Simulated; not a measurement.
**Point defect: W on a Ta site in TaC**

Method: DFT PBE, scalar-relativistic, plane waves, PAW. (420 eV cutoff, 4×4×4 k-mesh, shifted by half a step, Gaussian smearing of 0.10 eV, no spin polarisation)

Host crystal, relaxed:

```xyz
2
Lattice="0.0000 2.2377 2.2377 2.2377 0.0000 2.2377 2.2377 2.2377 0.0000" Properties=species:S:1:pos:R:3 pbc="T T T"
Ta    0.0000    0.0000    0.0000
C     2.2377    2.2377    2.2377
```

Supercell of 32 atoms, rows in host cell vectors: 1 -3 1; 1 1 -3; 1 1 1. Atoms relax at the host's cell, keeping the symmetry that the supercell leaves at the site. The cell is small, so energies carry finite-size errors of tenths of an eV. The host is a metal. Atoms are taken from and returned to the elements' standard states.

Spin-orbit coupling is left out, which matters for the bands and energies of heavy elements.

Defect: W on a Ta site at (0.000, 0.000, 0.000) of the host cell.

Task: What is the formation energy of the neutral defect?

Result: 1.86 eV.

Task: Does the neutral defect carry a moment, and how do its surroundings relax?

Result: The neutral run had no spin polarisation, so a moment wasn't tested. The nearest neighbours before are 6 C at 2.24 Å; after relaxation the atoms near the site are 6 C at 2.23 Å; the largest move is 0.01 Å.

Timing: 5 of the runs behind this needed 2.5 to 28 s of wall time each (median 5.3 s), on 1 to 4 threads of Arm Neoverse V2 or Intel Xeon Platinum 8259CL (Skylake/Cascade Lake), where recorded. Among them: PBE single point, 5.3 s on 4 threads; PBE relaxation, 28 s on 4 threads. Each time covers all that its run computed. Some machines were shared with other jobs. The program was a development build.
